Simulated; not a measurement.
How settings move the results for LaN

```
La N
1.0
     0.00000    2.64500    2.64500
     2.64500    0.00000    2.64500
     2.64500    2.64500    0.00000
La N
1 1
Direct
  0.00000 0.00000 0.00000
  0.50000 0.50000 0.50000
```

Atom numbers follow the list: La1, N2.

The cell is COD entry 1537959, as deposited and not checked against the literature; nothing was relaxed.

Spin–orbit coupling is left out, though it moves levels of the heavy atoms by tenths of an eV or more.

The calculation used DFT, PBE, all-electron LAPW, scalar-relativistic.

Settings: a Γ-centred 8×8×8 k mesh, Fermi–Dirac smearing of 0.01 eV, basis error target 1 meV/atom, no spin polarisation. One setting is then changed at a time.

| LAPW cutoff (eV) | free energy less the base's (meV/atom) | P (GPa) |
| --- | --- | --- |
| 209 (base) | 0.0 | 1.40 |
| 90 | 96.0 | ? |
| 120 | 16.9 | 1.50 |
| 150 | ? | 1.42 |
| 260 | -0.3 | 1.39 |

(1) What belongs in the row "90", column "P (GPa)"?

(2) What belongs in the row "150", column "free energy less the base's (meV/atom)"?

## Answers

(1) 2.00.

(2) 3.6.

Run times: 5 timed runs behind this (inputs of 2 atoms) took 3.1 to 10 s of wall time each (median 3.7 s), on one thread (processor not recorded). The program was a development build.
